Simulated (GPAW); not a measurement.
Runs of GPAW 26.7.0 on SiO2. The structure is hexagonal, space group P6_422 (No. 181). Conventional cell: a = 5.061 Å, b = 5.061 Å, c = 5.541 Å, α = 90.00°, β = 90.00°, γ = 120.00°. Si (site symmetry 222) is surrounded by 4 O at 1.61 Å. Around O (site symmetry 2) lie 2 Si at 1.61 Å. The cell comes from a database or a generator and needn't be the stable form of this composition.

```csv
task,level,potentials or basis,cell,optimizer,fmax,max steps,target pressure,band path,gap on the mesh (eV),pressure (GPa),relaxed volume (Å³/atom),largest force (eV/Å)
relaxation of cell and atoms,RPBE,"the program's PAW data sets (release 1.2.1) made for this functional, pw",relaxed,BFGS,0.05 eV/Å,100,-,-,(b),-0.1,14.47,0.01
relaxation of cell and atoms,PBEsol+D4,"PAW data sets generated in the run's folder for this functional, pw",relaxed,BFGS,0.05 eV/Å,60,-,-,5.49,-0.1,13.98,0.01
relaxation of cell and atoms,revPBE+D4,"the program's PAW data sets (release 1.2.1) made for this functional, pw",relaxed to -1 GPa,BFGS,0.02 eV/Å,100,-1 GPa,-,5.59,-1.0,-,-
band structure,r2SCAN,"GPAW PAW data sets (gpaw-data 1.2.1), pw",as given,-,-,-,-,"GMKGALHA,LM,KH",6.36,(a),-,0.21
single point,TB-mBJ,"GPAW PAW data sets for LDA (gpaw-data 1.2.1), pw",as given,-,-,-,-,-,8.70,-,-,-
relaxation of cell and atoms,PBEsol+D3,"PAW data sets generated in the run's folder for this functional, pw",relaxed,BFGS,0.01 eV/Å,40,-,-,(c),0.0,13.92,0.01
relaxation of cell and atoms,LDA,"the program's PAW data sets (release 1.2.1) made for this functional, pw",relaxed,BFGS,0.02 eV/Å,60,-,-,(d),0.1,13.72,-
```

Alike in all rows: no spin polarisation; k mesh 4 × 4 × 3; cutoff (eV) 800; smearing fermi-dirac 0.05 eV.

**Question.** Fill in the values left out.

**Answer.** (a) 3.3; (b) 5.55; (c) 5.51; (d) 5.44.

Caveats: an odd mesh through Γ misses points on the zone boundary, where band edges often lie (some runs); the real-space grid changes only in steps as the cell moves (some runs); the PAW data sets were made with another functional, which shifts forces and pressure a little (some runs); a model potential gives levels but no total energy (some runs).

Runs at the PBE level aren't shown here.

Wall times with 9 atoms in the input: LDA cell relaxation, 4.6 min; PBEsol+D3 cell relaxation, 6.3 min; TB-mBJ single point, 7.9 min; PBEsol+D4 cell relaxation, 8.9 min; revPBE+D4 cell relaxation, 10 min; RPBE cell relaxation, 18 min; r2SCAN band structure, 27 min. They ran on one thread of various Arm Neoverse processors. This isn't a like-for-like benchmark. The hosts were shared, so the times are rough.
